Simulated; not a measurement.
# KNbS2: a relaxation, part 2 of 3

The task: find the equilibrium cell of KNbS2.

DFT PBE, scalar-relativistic, plane waves, PAW. Earlier steps stand in the parts before.

## 3. Relaxing cell and atoms

File input.yaml:

```yaml
crystal:
  lattice:
    - [3.3449978455, 0.0, 0.0]
    - [-1.6724989227, 2.8968531098, 0.0]
    - [0.0, 0.0, 16.22]
  atoms:
    - { symbol: K, position: [0.0, 0.0, 0.0] }
    - { symbol: K, position: [0.0, 0.0, 0.5] }
    - { symbol: Nb, position: [0.0, 0.0, 0.25] }
    - { symbol: Nb, position: [0.0, 0.0, 0.75] }
    - { symbol: S, position: [0.3333333333, 0.6666666667, 0.153] }
    - { symbol: S, position: [0.6666666667, 0.3333333333, 0.653] }
    - { symbol: S, position: [0.3333333333, 0.6666666667, 0.347] }
    - { symbol: S, position: [0.6666666667, 0.3333333333, 0.847] }
basis:
  ecutwfc: 420
kpoints:
  mp_grid: { grid: [9, 9, 2] }
hamiltonian:
  xc: pbe
scf:
  occupations: { method: gaussian, width: 0.02 }
output:
  forces: true
  stress: true
  eigenvalues: true
  write_density: true
  write_potential: true
  elf: true
  volumetric_format: npy
relax:
  adjacent_minimum: "off"
  f_tol: 0.005
  max_steps: 80
  cell: { stress_tol: 0.05 }
```

Started as:

```console
> dft run input.yaml --threads 4 --pin off --max-ram 9216MiB --backend cpu --events-out ev --progress --plain --runs-dir out
```

Log:

```text
Warning: RAYON_NUM_THREADS=4 ignored (pool sized by the plan → 4); use --threads N
Engine: dft, x86_64-unknown-linux-gnu
Pseudopotentials: kind: paw
Pseudopotential: K, paw, valence charge 9, recommended cutoff 420 eV (normal), K.paw
Pseudopotential: Nb, paw, valence charge 13, recommended cutoff 420 eV (normal), Nb.paw
Pseudopotential: S, paw, valence charge 6, recommended cutoff 420 eV (normal), S.paw
Functional definition: PBE
  parameter kappa = 0.804
  parameter beta = 0.06672455060314922
  exchange = pbe_x(kappa = kappa, mu = beta*pi^2/3)
  correlation = pbe_c(beta = beta)
Crystal: 8 atoms, lattice volume = 157.171 Å³
Basis set: ecut = 420 eV, 3103 PW (Γ), exchange–correlation on 48×48×240 points (8 copies of the dense FFT grid, shifted against one another)
Bands: 42, of which v1, the nominal top of the filled ones, is band 34 counted from 1 (33 counted from 0)
Symmetry: 24 space group operations
Space group: P63/mmc (ITA 194), of the structure as read, at distance tolerance 5.4e-5 Å
k-points: 24 of 162
Non-local potential: K, projectors of the file, l = 0: 3, l = 1: 2, l = 2: 2
Non-local potential: Nb, projectors of the file, l = 0: 3, l = 1: 2, l = 2: 2, l = 3: 1
Non-local potential: S, projectors of the file, l = 0: 2, l = 1: 2, l = 2: 2
PAW form: soft (Blöchl's): semilocal exchange-correlation on the pseudo side does not see the compensation charge
PAW one-centre angular grid: K, 110 points (default); XC on 64 Gauss nodes
PAW one-centre angular grid: Nb, 590 points (default); XC on 64 Gauss nodes
PAW one-centre angular grid: S, 110 points (default); XC on 64 Gauss nodes
Initial density: superposition of atomic densities (neutral atoms: chi_scale 0, normalization atom), corrected by the library's trained network
Initial wavefunctions: pseudopotential atomic-orbital guess
Functional: x = pbe(κ = 0.804, μ = 0.2195149727645171), c = pbe(β = 0.06672455060314922)
SCF iter   1: F=—  HF=-15797.678835 eV  |F-HF|=—  |Δ(HF+E_count)|=         —  Δρ=3.47e-3  dr2=1.24e-2  ethr=1.77e-3  ⟨swp⟩=7.8  Hψ=4669  notcnv=0
preconditioner: auto → Resta (q_TF=auto, 2.373 Å⁻¹)  ε∞=4.9  [insulator: Δε(μ)=0.909 eV  Ē_g=10.455 eV  σ=0.020 eV  W_gap=1.00  n_scr=42 (ndim 8)  ℏωp=20.5 eV  f_vac=0.005  D(μ)=0.00/eV (n_scr^D=0)  ε∞_Penn≈4.9]
SCF iter   2: F=—  HF=-15797.682076 eV  |F-HF|=—  |Δ(HF+E_count)|=   3.24e-3  Δρ=1.92e-3  dr2=1.86e-3  ethr=1.83e-5  ⟨swp⟩=2.0  Hψ=1403  notcnv=0  defer=61
SCF iter   3: F=—  HF=-15797.685091 eV  |F-HF|=—  |Δ(HF+E_count)|=   3.02e-3  Δρ=4.38e-4  dr2=2.32e-4  ethr=2.74e-6  ⟨swp⟩=2.0  Hψ=1407  notcnv=0  defer=61
SCF iter   4: F=—  HF=-15797.685248 eV  |F-HF|=—  |Δ(HF+E_count)|=   1.57e-4  Δρ=6.64e-5  dr2=1.64e-5  ethr=3.41e-7  ⟨swp⟩=2.0  Hψ=1283  notcnv=0  defer=61
SCF iter   5: F=—  HF=-15797.684958 eV  |F-HF|=—  |Δ(HF+E_count)|=   2.89e-4  Δρ=1.40e-5  dr2=3.44e-7  ethr=2.42e-8  ⟨swp⟩=2.0  Hψ=1362  notcnv=0  defer=61
SCF iter   6: F=-15797.684959 eV  HF=-15797.684959 eV  |F-HF|=9.98e-9  |Δ(HF+E_count)|=   1.78e-7  Δρ=3.04e-6  dr2=3.06e-8  ethr=1.47e-10  ⟨swp⟩=12.6  Hψ=6708  notcnv=0
SCF 1 converged in 6 iterations: F = -15797.684959 eV  dr2 = 3.06e-8
relax step   1: F+E_penalty+E_count = -15797.68495858 eV  Δ(F+E_penalty+E_count) = +0.000e0 eV  max|allowed force component| = 2.181e-1 eV/Å  Δτ_max = 0.0000 Å  P = +3.504 GPa  Ω = 157.171 Å³  (6 SCF iters, dr2 threshold 1.00e-7 eV, accepted)
Crystal: 8 atoms, lattice volume = 165.527 Å³
Basis set: ecut = 420 eV, 3225 PW (Γ), exchange–correlation on 48×48×240 points (8 copies of the dense FFT grid, shifted against one another)
Initial density: handed on by an earlier stage of this run
Initial wavefunctions: those handed on with the density
iter 1 solved again at ethr=1.68e-4 eV; its pass at ethr=3.10e-3 eV (dr2=1.15e-1 eV) is discarded
SCF iter   1: F=—  HF=-15797.982876 eV  |F-HF|=—  |Δ(HF+E_count)|=         —  Δρ=5.31e-3  dr2=1.16e-1  ethr=1.68e-4  ⟨swp⟩=1.3  Hψ=5865  notcnv=0
preconditioner: auto → Resta (q_TF=auto, 2.352 Å⁻¹)  ε∞=4.8  [insulator: Δε(μ)=0.677 eV  Ē_g=10.209 eV  σ=0.020 eV  W_gap=1.00  n_scr=40 (ndim 8)  ℏωp=20.0 eV  f_vac=0.018  D(μ)=0.00/eV (n_scr^D=0)  ε∞_Penn≈4.8]
SCF iter   2: F=—  HF=-15797.964638 eV  |F-HF|=—  |Δ(HF+E_count)|=   1.82e-2  Δρ=2.77e-3  dr2=1.66e-2  ethr=1.68e-4  ⟨swp⟩=2.5  Hψ=1459  notcnv=0  defer=2
SCF iter   3: F=—  HF=-15797.961961 eV  |F-HF|=—  |Δ(HF+E_count)|=   2.68e-3  Δρ=1.19e-3  dr2=4.51e-3  ethr=2.45e-5  ⟨swp⟩=2.0  Hψ=1583  notcnv=0  defer=4
SCF iter   4: F=—  HF=-15797.961402 eV  |F-HF|=—  |Δ(HF+E_count)|=   5.59e-4  Δρ=3.56e-4  dr2=2.93e-4  ethr=6.63e-6  ⟨swp⟩=2.0  Hψ=1339  notcnv=0  defer=4
SCF iter   5: F=—  HF=-15797.961182 eV  |F-HF|=—  |Δ(HF+E_count)|=   2.20e-4  Δρ=7.42e-5  dr2=9.00e-6  ethr=4.31e-7  ⟨swp⟩=2.1  Hψ=1351  notcnv=0  defer=4
SCF iter   6: F=-15797.961189 eV  HF=-15797.961189 eV  |F-HF|=3.12e-7  |Δ(HF+E_count)|=   7.08e-6  Δρ=1.42e-5  dr2=4.77e-7  ethr=1.18e-9  ⟨swp⟩=8.4  Hψ=7073  notcnv=0
the search or the solves at the SCF's close seem to have found levels that the self-consistency loop had missed (the run counts 1). By its estimate they hold under 1e-12 electrons; where the run keeps them, the occupations were computed again with them
SCF 2 converged in 6 iterations: F = -15797.961189 eV  dr2 = 4.77e-7
relax step   2: F+E_penalty+E_count = -15797.96118949 eV  Δ(F+E_penalty+E_count) = -2.762e-1 eV  max|allowed force component| = 3.458e-1 eV/Å  Δτ_max = 0.0026 Å  P = -0.283 GPa  Ω = 165.527 Å³  energy of the carried Pulay correction = -5.408e-4 eV  (6 SCF iters, dr2 threshold 8.00e-7 eV, accepted)
Crystal: 8 atoms, lattice volume = 163.146 Å³
Basis set: ecut = 420 eV, 3179 PW (Γ), exchange–correlation on 48×48×240 points (8 copies of the dense FFT grid, shifted against one another)
iter 1 solved again at ethr=7.38e-6 eV; its pass at ethr=3.10e-3 eV (dr2=5.02e-3 eV) is discarded
SCF iter   1: F=—  HF=-15797.994401 eV  |F-HF|=—  |Δ(HF+E_count)|=         —  Δρ=1.58e-3  dr2=5.01e-3  ethr=7.38e-6  ⟨swp⟩=2.1  Hψ=5330  notcnv=0
preconditioner: auto → Resta (q_TF=auto, 2.358 Å⁻¹)  ε∞=4.9  [insulator: Δε(μ)=0.799 eV  Ē_g=10.184 eV  σ=0.020 eV  W_gap=1.00  n_scr=40 (ndim 8)  ℏωp=20.1 eV  f_vac=0.015  D(μ)=0.00/eV (n_scr^D=0)  ε∞_Penn≈4.9]
SCF iter   2: F=—  HF=-15797.993434 eV  |F-HF|=—  |Δ(HF+E_count)|=   9.67e-4  Δρ=8.19e-4  dr2=1.25e-3  ethr=7.37e-6  ⟨swp⟩=2.5  Hψ=1383  notcnv=0
SCF iter   3: F=—  HF=-15797.993213 eV  |F-HF|=—  |Δ(HF+E_count)|=   2.21e-4  Δρ=1.66e-4  dr2=5.84e-5  ethr=1.83e-6  ⟨swp⟩=2.0  Hψ=1344  notcnv=0
SCF iter   4: F=—  HF=-15797.992988 eV  |F-HF|=—  |Δ(HF+E_count)|=   2.25e-4  Δρ=8.49e-5  dr2=3.61e-5  ethr=8.59e-8  ⟨swp⟩=2.0  Hψ=1404  notcnv=0
SCF iter   5: F=-15797.992983 eV  HF=-15797.992983 eV  |F-HF|=3.14e-7  |Δ(HF+E_count)|=   5.15e-6  Δρ=2.05e-5  dr2=5.43e-7  ethr=1.18e-9  ⟨swp⟩=8.8  Hψ=7529  notcnv=0
the search or the solves at the SCF's close seem to have found levels that the self-consistency loop had missed (the run counts 1). By its estimate they hold under 1e-12 electrons; where the run keeps them, the occupations were computed again with them
SCF 3 converged in 5 iterations: F = -15797.992983 eV  dr2 = 5.43e-7
relax step   3: F+E_penalty+E_count = -15797.99298327 eV  Δ(F+E_penalty+E_count) = -3.179e-2 eV  max|allowed force component| = 8.553e-3 eV/Å  Δτ_max = 0.0259 Å  P = -0.062 GPa  Ω = 163.146 Å³  energy of the carried Pulay correction = -3.896e-4 eV  (5 SCF iters, dr2 threshold 8.00e-7 eV, accepted)
Crystal: 8 atoms, lattice volume = 163.064 Å³
Basis set: ecut = 420 eV, 3155 PW (Γ), exchange–correlation on 48×48×240 points (8 copies of the dense FFT grid, shifted against one another)
iter 1 solved again at ethr=1.89e-8 eV; its pass at ethr=3.10e-3 eV (dr2=1.29e-5 eV) is discarded
SCF iter   1: F=—  HF=-15797.993134 eV  |F-HF|=—  |Δ(HF+E_count)|=         —  Δρ=5.16e-5  dr2=1.03e-5  ethr=1.89e-8  ⟨swp⟩=2.7  Hψ=4453  notcnv=0
preconditioner: auto → Resta (q_TF=auto, 2.358 Å⁻¹)  ε∞=4.9  [insulator: Δε(μ)=0.815 eV  Ē_g=10.185 eV  σ=0.020 eV  W_gap=1.00  n_scr=40 (ndim 8)  ℏωp=20.1 eV  f_vac=0.015  D(μ)=0.00/eV (n_scr^D=0)  ε∞_Penn≈4.9]
SCF iter   2: F=—  HF=-15797.993037 eV  |F-HF|=—  |Δ(HF+E_count)|=   9.72e-5  Δρ=2.78e-5  dr2=1.45e-6  ethr=1.51e-8  ⟨swp⟩=2.0  Hψ=1229  notcnv=0
SCF iter   3: F=—  HF=-15797.993037 eV  |F-HF|=—  |Δ(HF+E_count)|=   7.81e-8  Δρ=1.41e-5  dr2=5.63e-7  ethr=2.13e-9  ⟨swp⟩=2.0  Hψ=1348  notcnv=0
SCF iter   4: F=—  HF=-15797.993037 eV  |F-HF|=—  |Δ(HF+E_count)|=  9.26e-10  Δρ=3.33e-6  dr2=2.49e-8  ethr=8.27e-10  ⟨swp⟩=2.0  Hψ=1360  notcnv=0
SCF iter   5: F=-15797.993037 eV  HF=-15797.993037 eV  |F-HF|=8.37e-10  |Δ(HF+E_count)|=   6.56e-9  Δρ=7.93e-7  dr2=9.59e-10  ethr=2.84e-11  ⟨swp⟩=7.0  Hψ=5228  notcnv=0
SCF 4 converged in 5 iterations: F = -15797.993037 eV  dr2 = 9.59e-10
relax step   4: F+E_penalty+E_count = -15797.99303669 eV  Δ(F+E_penalty+E_count) = -5.343e-5 eV  max|allowed force component| = 1.829e-3 eV/Å  Δτ_max = 0.0005 Å  P = -0.011 GPa  Ω = 163.064 Å³  energy of the carried Pulay correction = -3.843e-4 eV  (5 SCF iters, dr2 threshold 1.93e-8 eV, accepted)
Basis set: ecut = 420 eV, 3155 PW (Γ), exchange–correlation on 48×48×216 points (8 copies of the dense FFT grid, shifted against one another)
Initial wavefunctions: pseudopotential atomic-orbital guess (no wavefunctions were taken with the density)
iter 1 solved again at ethr=8.50e-8 eV; its pass at ethr=3.10e-3 eV (dr2=5.78e-5 eV) is discarded
SCF iter   1: F=—  HF=-15797.993666 eV  |F-HF|=—  |Δ(HF+E_count)|=         —  Δρ=6.21e-5  dr2=6.07e-7  ethr=8.50e-8  ⟨swp⟩=3.1  Hψ=7063  notcnv=0
preconditioner: auto → Resta (q_TF=auto, 2.358 Å⁻¹)  ε∞=4.9  [insulator: Δε(μ)=0.814 eV  Ē_g=10.186 eV  σ=0.020 eV  W_gap=1.00  n_scr=40 (ndim 8)  ℏωp=20.1 eV  f_vac=0.015  D(μ)=0.00/eV (n_scr^D=0)  ε∞_Penn≈4.9]
SCF iter   2: F=—  HF=-15797.993479 eV  |F-HF|=—  |Δ(HF+E_count)|=   1.87e-4  Δρ=3.15e-5  dr2=1.46e-7  ethr=8.92e-10  ⟨swp⟩=2.5  Hψ=1639  notcnv=0
SCF iter   3: F=—  HF=-15797.993483 eV  |F-HF|=—  |Δ(HF+E_count)|=   3.89e-6  Δρ=1.98e-6  dr2=1.19e-9  ethr=2.15e-10  ⟨swp⟩=2.0  Hψ=1824  notcnv=0
SCF iter   4: F=—  HF=-15797.993483 eV  |F-HF|=—  |Δ(HF+E_count)|=   7.32e-9  Δρ=2.59e-7  dr2=2.50e-10  ethr=1.00e-12  ⟨swp⟩=6.6  Hψ=4964  notcnv=0
SCF iter   5: F=-15797.993483 eV  HF=-15797.993483 eV  |F-HF|=2.55e-11  |Δ(HF+E_count)|=  3.64e-11  Δρ=1.39e-7  dr2=6.28e-11  ethr=1.00e-12  ⟨swp⟩=6.0  Hψ=4272  notcnv=0
SCF 5 converged in 5 iterations: F = -15797.993483 eV  dr2 = 6.28e-11
relax step   5: F+E_penalty+E_count = -15797.99348303 eV  Δ(F+E_penalty+E_count) = -4.463e-4 eV  max|allowed force component| = 1.941e-3 eV/Å  Δτ_max = 0.0000 Å  P = -0.010 GPa  Ω = 163.064 Å³  stress off target by 1.37e-2 GPa  SCF on the basis re-selected at this cell (its energy is not comparable with the rows above)  (5 SCF iters)
basis re-selected at this cell: Δ(F+E_penalty+E_count) = -4.463e-4 eV, ΔP = +0.002 GPa vs the last step (what re-selecting the basis moved, of the pressure what is left beyond the Pulay correction that the steps carried, after the strain that the cell walked since its last selection, with what the two solves' SCF thresholds leave and, on support functions, any second-order correction that the steps lacked; it is no measure of the basis error at this ecutwfc). The dense FFT grid was sized anew with the basis: this SCF ran on 24×24×108 points, the steps before it on 24×24×120, so part of this shift can come from that change (see relax.cell in the input reference). This SCF's stress stands 1.37e-2 GPa from its target on what of the cell is left free (relax.cell.stress_tol is 5.00e-2 GPa) and its largest allowed force component is 1.94e-3 eV/Å (relax.f_tol is 5.00e-3 eV/Å): within both
SCF converged after 5 iterations
Free energy (F): -15797.993483 eV
Harris-Foulkes:  -15797.993483 eV  (|F-HF|=2.55e-11)
Internal energy: -15797.993483 eV  (E = F + TS)
E sigma→0 (E₀):  -15797.993483 eV
Fermi energy:    10.804468 eV
--- Per-component energies (eV) ---
  E_band       = -419.128200
  E_kinetic    = 1729.163264
  E_local      = -3849.844365  (includes V_loc(G=0)·N_el)
  E_nonlocal   = 376.072943
  E_hartree    = 1363.878073
  E_xc         = -1013.864114
  E_vxc        = -1111.043547  (∫ρ·V_xc dr)
  E_paw        = -10111.041649  (= ΣΔE_a)
  E_vpaw       = -291.232363  (= ΣTr[D̂ρ^β])
  E_aug_tail   = 0.000018  (compensation charges beyond the density's cutoff)
  E_ewald      = -4292.357652
  E_smearing   = -0.000000  (= −TS)
  E_closure    = 0.000000  (closes the sum)
  Σ components = -15797.993483   (vs F -15797.993483, Δ=0.00e0)
--- Forces (eV/Å), atoms counted from 1 ---
  atom   1  K      0.00000000    -0.00000000    -0.00000000
  atom   2  K     -0.00000000    -0.00000000     0.00000000
  atom   3  Nb     0.00000000     0.00000000     0.00000000
  atom   4  Nb    -0.00000000    -0.00000000     0.00000000
  atom   5  S      0.00000000     0.00000000     0.00194058
  atom   6  S      0.00000000    -0.00000000     0.00194058
  atom   7  S      0.00000000     0.00000000    -0.00194058
  atom   8  S      0.00000000    -0.00000000    -0.00194058
  max |Σ_I F_I| component: 1.85e-17 eV/Å
--- Stress (GPa, compression-positive) ---
       -0.007774      -0.000000      -0.000000
       -0.000000      -0.007774      -0.000000
       -0.000000      -0.000000      -0.013730
  P = ⅓ Tr σ = -0.0098 GPa (-0.098 kbar)
--- Band table (eV; the first three rows and the last of 24) ---
  k-point 0: bands = ["-45.2673", "-45.2673", "-21.3987", "-21.3894", "-21.3617", "-21.3523", "-21.2394", "-21.2394", "-21.2394", "-21.2394", "-5.2838", "-5.1266", "-4.5824", "-4.5824", "-4.5824", "-4.5824", "-4.2012", "-3.6730", "-3.0917", "-2.6499", "3.9206", "4.3579", "6.8492", "6.8904", "6.8904", "6.9068", "6.9068", "7.7431", "7.7431", "7.7793", "7.7793", "7.7882", "9.6098", "10.3977", "11.9447", "11.9447", "12.0246", "12.0246", "12.0266", "12.0266", "12.1872", "12.1872"]
  k-point 1: bands = ["-45.2673", "-45.2673", "-21.3947", "-21.3947", "-21.3564", "-21.3564", "-21.2394", "-21.2394", "-21.2394", "-21.2394", "-5.2147", "-5.2147", "-4.5824", "-4.5824", "-4.5824", "-4.5824", "-3.9718", "-3.9718", "-2.8271", "-2.8271", "4.1205", "4.1205", "6.8985", "6.8985", "6.8985", "6.8985", "7.2901", "7.2901", "7.7613", "7.7613", "7.7613", "7.7613", "10.0393", "10.0393", "11.9674", "11.9674", "11.9674", "11.9674", "12.1231", "12.1231", "12.1231", "12.1231"]
  k-point 2: bands = ["-45.2649", "-45.2649", "-21.3866", "-21.3761", "-21.3555", "-21.3449", "-21.2696", "-21.2695", "-21.2461", "-21.2461", "-5.2135", "-5.0813", "-4.7178", "-4.7015", "-4.6037", "-4.6037", "-4.0412", "-3.6056", "-3.0238", "-2.6486", "4.0865", "4.4745", "6.5106", "6.5243", "6.6617", "6.9945", "7.0119", "7.1875", "7.5330", "7.5657", "7.7346", "7.9554", "9.6847", "10.1110", "11.5227", "11.7626", "11.9235", "11.9571", "12.0610", "12.0828", "12.2167", "12.2973"]
  k-point 23: bands = ["-45.2441", "-45.2441", "-21.4350", "-21.4350", "-21.3932", "-21.3932", "-21.3039", "-21.3039", "-21.2573", "-21.2573", "-5.1874", "-5.1874", "-5.1867", "-5.1867", "-4.6582", "-4.6582", "-2.7919", "-2.7919", "-2.5350", "-2.5350", "4.7222", "4.7222", "5.1991", "5.1991", "5.4683", "5.4683", "5.6270", "5.6270", "6.5885", "6.5885", "7.0830", "7.0830", "10.0151", "10.0151", "11.3100", "11.3100", "12.2600", "12.2600", "12.9558", "12.9558", "13.6485", "13.6485"]
--- Relaxed structure (4 steps of the walk, 4 accepted, 1 SCFs on fresh bases) ---
  F+E_penalty+E_count = -15797.99348303 eV   max|allowed force component| = 1.941e-3 eV/Å   (the final SCF, on the basis selected at the relaxed cell)
  cell:  # Å, volume = 163.0641 Å³
    - [3.474751939189402, -2.998721055048172e-11, 0.0]
    - [-1.7373759695687312, 3.0092234512022564, 0.0]
    - [0.0, 0.0, 15.59481496459375]
  atoms:
    - { symbol: K, position: [1.2190548296158297e-34, -2.0360578293254223e-34, -8.355442143075722e-22] }
    - { symbol: K, position: [1.436688814443939e-34, -2.3684754341130603e-34, 0.49999999999999994] }
    - { symbol: Nb, position: [-1.5525287043383835e-34, 3.5042355838104144e-34, 0.24999999999999997] }
    - { symbol: Nb, position: [-1.4539416807808852e-34, -9.349245134727822e-34, 0.75] }
    - { symbol: S, position: [0.33333333333333326, 0.6666666666666667, 0.15158850347360037] }
    - { symbol: S, position: [0.6666666666666666, 0.33333333333333337, 0.6515885034736003] }
    - { symbol: S, position: [0.33333333333333326, 0.6666666666666667, 0.3484114965263995] }
    - { symbol: S, position: [0.6666666666666666, 0.33333333333333337, 0.8484114965263995] }
```

It took 18 s on 4 threads of an x86-64 CPU, shared host; peak memory 0.64 GiB.

Step by step:

```csv
step,energy from step 1 (eV/cell),largest force component (eV/Å),pressure (GPa),volume (Å³)
1,0.0000,0.2181,3.50,157.17
2,-0.2762,0.3458,-0.28,165.53
3,-0.3080,0.0086,-0.06,163.15
4,-0.3081,0.0018,-0.01,163.06
5,-0.3085,0.0019,-0.01,163.06
```

Step 1 is the start. Step 5 repeats the geometry before it on a plane-wave basis chosen anew for that cell, so its energy need not be comparable with the rows above.

|  | before | after | change |
| --- | --- | --- | --- |
| a (Å) | 3.345 | 3.475 | +3.9 % |
| b (Å) | 3.345 | 3.475 | +3.9 % |
| c (Å) | 16.220 | 15.595 | -3.9 % |
| volume (Å³/atom) | 19.65 | 20.38 | +3.7 % |
| shortest distance (Å) | 2.491 | 2.526 | +1.4 % |
| space group (0.01 Å) | P6_3/mmc | P6_3/mmc | same |

The run keeps the 24 symmetry operations of the start, so it could not have lowered the symmetry.

Density in a lattice plane of the grid's cell (edges 3.47 and 15.59 Å, at 0.000 of the third edge), which holds K and Nb.

Values in e/Å³, 12 rows by 6 columns:
```
0.11 0.08 0.09 0.12 0.09 0.08
0.22 0.21 0.34 0.46 0.34 0.21
4.38 3.61 0.31 0.17 0.31 3.61
0.22 0.21 0.34 0.46 0.34 0.21
0.11 0.08 0.09 0.12 0.09 0.08
4.11 2.63 0.19 0.03 0.19 2.63
0.11 0.08 0.09 0.12 0.09 0.08
0.22 0.21 0.34 0.46 0.34 0.21
4.38 3.61 0.31 0.17 0.31 3.61
0.22 0.21 0.34 0.46 0.34 0.21
0.11 0.08 0.09 0.12 0.09 0.08
4.11 2.63 0.19 0.03 0.19 2.63
```
Columns run along the first of these edges and rows up along the second, over one cell in 6 and 12 even steps from the bottom left corner. Atoms in the plane (fractional): K at (0.00, 1.00), K at (0.00, 0.50), Nb at (1.00, 0.25), Nb at (1.00, 0.75).

ELF in the same plane.

Ten even steps from ' ' (0.01) to '@' (0.87):
```
@@##      ##
    ++##++  
::--%%%%%%--
##----**----
..@@..--..@@
##----**----
::--%%%%%%--
    ++##++  
@@##      ##
++@@++  ++@@
@@##      ##
    ++##++  
::--%%%%%%--
##----**----
..@@..--..@@
##----**----
::--%%%%%%--
    ++##++  
@@##      ##
++@@++  ++@@
```
Columns run along the first of these edges and rows up along the second, over one cell in 6 and 20 even steps from the bottom left corner. Atoms in the plane (fractional): K at (0.00, 1.00), K at (0.00, 0.50), Nb at (1.00, 0.25), Nb at (1.00, 0.75).

Both are smooth fields of the valence electrons: close to the nuclei they are not physical.

Outside the cores ELF peaks at 0.93 beside S, off the lines to its neighbours, 1.0 Å from S; 0.88 on the S–Nb line, 0.9 Å from S; 0.53 between the atoms, 2.0 Å from Nb.

(Part 2 of 3 ends here.)
